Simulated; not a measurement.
Settings compared: KCuO₂

The command:

```bash
dft run input.yaml --threads 1 --pin off --max-ram 2560MiB --backend cpu --events-out ev --progress --plain --runs-dir out
```

The input file (plane waves):

```yaml
crystal:
  lattice:
    - [2.20538338, 5.92980657, 0.0]
    - [2.20538338, -5.92980657, 0.0]
    - [0.0, 0.0, -5.47056198]
  atoms:
    - { symbol: K, position: [0.3, 0.7, 0.75] }
    - { symbol: K, position: [0.7, 0.3, 0.25] }
    - { symbol: Cu, position: [0.0, 0.0, 0.75] }
    - { symbol: Cu, position: [0.0, 0.0, 0.25] }
    - { symbol: O, position: [0.106, 0.894, 0.0] }
    - { symbol: O, position: [0.894, 0.106, 0.5] }
    - { symbol: O, position: [0.894, 0.106, 0.0] }
    - { symbol: O, position: [0.106, 0.894, 0.5] }
kpoints:
  mp_grid: { grid: [4, 4, 4], shift: [0, 0, 0] }
magnetization:
  spin_polarized: true
scf:
  occupations: { method: fermi_dirac }
hamiltonian:
  pseudopotentials: { kind: paw }
  xc: pbe
  hubbard:
    projectors: all-electron-ortho-atomic
    sites: [{ species: Cu, l: d, u_eff: 6.59 }]
basis:
  ecutwfc: 420
output:
  forces: true
  stress: true
  eigenvalues: true
```

Origin of the cell: a database entry, scaled a little.

The smearing width isn't typed, so it takes its default of 0.1 eV.

Output of this run (shortened):

```
SCF iter   1: F=—  HF=-18591.360394 eV  Δρ=3.54e-2  dr2=6.72e0  dr2_m=0.00e0  M=0.000 μB ∫|m|=0.000 μB  defer=13
SCF iter   2: F=—  HF=-18590.165594 eV  Δρ=2.15e-2  dr2=2.85e0  dr2_m=0.00e0  M=0.000 μB ∫|m|=0.000 μB  defer=36
SCF iter   3: F=—  HF=-18586.491359 eV  Δρ=5.92e-2  dr2=1.66e0  dr2_m=3.57e0  M=3.998 μB ∫|m|=4.000 μB  defer=38
SCF iter   4: F=—  HF=-18588.589583 eV  Δρ=3.40e-2  dr2=4.47e-1  dr2_m=1.38e0  M=1.083 μB ∫|m|=1.386 μB  defer=53
SCF iter   5: F=—  HF=-18589.927113 eV  Δρ=4.03e-2  dr2=2.06e0  dr2_m=1.08e0  M=0.076 μB ∫|m|=0.526 μB  defer=85
[… 7 lines left out …]
SCF iter  13: F=—  HF=-18590.454770 eV  Δρ=6.77e-5  dr2=4.56e-5  dr2_m=0.00e0  M=0.000 μB ∫|m|=0.000 μB  defer=29
SCF iter  14: F=—  HF=-18590.454704 eV  Δρ=2.20e-5  dr2=3.10e-6  dr2_m=0.00e0  M=0.000 μB ∫|m|=0.000 μB  defer=29
SCF iter  15: F=—  HF=-18590.454708 eV  Δρ=2.98e-5  dr2=3.68e-6  dr2_m=0.00e0  M=0.000 μB ∫|m|=0.000 μB  defer=29
SCF iter  16: F=-18590.454708 eV  HF=-18590.454708 eV  Δρ=3.93e-6  dr2=6.09e-8  dr2_m=0.00e0  M=0.000 μB ∫|m|=0.000 μB
SCF iter  17: F=-18590.454708 eV  HF=-18590.454708 eV  Δρ=1.37e-6  dr2=8.66e-9  dr2_m=0.00e0  M=0.000 μB ∫|m|=0.000 μB
SCF 1 converged in 17 iterations: F = -18590.454708 eV  dr2 = 8.66e-9
SCF converged after 17 iterations
an eigenvalue changed by more than its tolerance at an iteration that met the thresholds in force, so the SCF went on 1 time: the last check found none over its tolerance
Magnetization: 0.0000 μB (40.0000 up, 40.0000 down)
Absolute magnetization: 0.0000 μB (∫|ρ↑−ρ↓|)
Spin contamination: 0.0000 ħ² per cell (⟨S²⟩ above its minimum at these occupations)
Per-site moments (μB) at R_I (Å): [(0.0, 1.104080), (0.0, 1.104080), (0.0, 0.766272), (0.0, 0.766272), (0.0, 0.766272), (0.0, 0.766272), (0.0, 0.766272), (0.0, 0.766272)]
Free energy (F): -18590.454708 eV
Harris-Foulkes:  -18590.454708 eV  (|F-HF|=4.37e-9)
Internal energy: -18590.451894 eV  (E = F + TS)
E sigma→0 (E₀):  -18590.453301 eV
Entropy (-TS):   -0.002814 eV (-0.352 meV/atom)
Fermi energy:    4.439111 eV
--- Per-component energies (eV) ---
  E_band       = -1480.884702
  E_kinetic    = 1797.528303
  E_local      = -16716.009506  (includes V_loc(G=0)·N_el)
  E_nonlocal   = 984.179139
  E_hartree    = 7258.131184
  E_xc         = -743.450591
  E_vxc        = -935.703638  (∫ρ·V_xc dr)
  E_hubbard    = 3.276896  (on-site DFT+U / exact-exchange correction)
  E_vhub       = -54.672913  (the Hubbard potential's part of the band-sum identity)
  E_paw        = -5504.173445  (= ΣΔE_a)
  E_vpaw       = -1072.489537  (= ΣTr[D̂ρ^β])
  E_aug_tail   = 0.009786  (compensation charges beyond the density's cutoff)
  E_ewald      = -5669.943661
[… 8 lines left out …]
  atom   5  O     -0.000000    -0.090347    -0.165923
  atom   6  O     -0.000000     0.090347    -0.165923
  atom   7  O     -0.000000     0.090347     0.165923
  atom   8  O     -0.000000    -0.090347     0.165923
  max |Σ_I F_I| component: 5.55e-17 eV/Å
--- Stress (GPa, compression-positive) ---
        0.718986       0.000000       0.000000
        0.000000      -0.571742       0.000000
        0.000000       0.000000       0.838728
  P = ⅓ Tr σ = 0.3287 GPa (3.287 kbar)
Occupation matrices written to <dir>
```

The same input was run again with these changes:

1. `kpoints.mp_grid.grid` [4, 4, 4] → [3, 3, 3]; `scf.convergence.dr2_threshold` default → 1.0e-11; `scf.algorithm` default → density_mixing
2. `hamiltonian.dispersion` default → d3bjatm
3. `hamiltonian.xc` pbe → r2scan
4. `scf.lower_state_search` default → "off"

```tsv
run	end	SCF iterations	P (GPa)	max force component (eV/Å)	moment (μB)	ΔE(σ→0) (meV/atom)
base	converged	17	0.33	0.333	0.00	0
1	converged	19	0.33	0.332	0.00	-0.20
2	converged	17	-1.04	0.336	0.00	–
3	converged	20	-3.05	0.545	0.00	–
4	converged	17	0.33	0.333	0.00	0.00
```

Energies are compared only where functional, datasets, charge and starting cell are the same.

Caveats of the base run: spin is on but no moment was typed.

Run 3: the cutoff lies below the datasets' advice.

The base run took 17 s of wall time on 1 CPU thread(s) of a shared host, from the program's own first density.
